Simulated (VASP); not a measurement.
Crystal: HgS.

```xyz
2
Lattice="0.0000 2.9259 2.9259 2.9259 0.0000 2.9259 2.9259 2.9259 0.0000" Properties=species:S:1:pos:R:3 pbc="T T T"
Hg    0.0000    0.0000    0.0000
S     4.3888    4.3888    4.3888
```

Measurements of this composition are mostly on another form, of space group No. 152.

Base run:

```yaml
Program: VASP 6.6.1
Functional: SCAN
Potentials_or_basis: VASP PAW PBE potentials, release 64 (Hg, S)
Cutoff: 520 eV
k_mesh: 6 × 6 × 6
Occupations: fermi-dirac, width 0.05 eV
Spin: spin-orbit coupling, no magnetisation
```

Its results: pressure 1.2 GPa.

Problem. The run is repeated on the same cell with these changes: functional from SCAN to r2SCAN; further incar settings from ALGO = Normal; EDIFF = 1e-07; NBANDS = 30 to ALGO = Normal; EDIFF = 1e-06; NBANDS = 30. What comes out?

Solution. Pressure 2.4 GPa.

Caveats: the PAW data sets were made with another functional, which shifts forces and pressure a little.

Wall time of the runs with 2 atoms in the input: r2SCAN band structure with spin-orbit coupling, 21 min; SCAN band structure with spin-orbit coupling, 24 min. They ran on one MPI rank of AMD EPYC 9R45 (Zen 5). This isn't a like-for-like benchmark. The hosts were shared, so the times are rough.
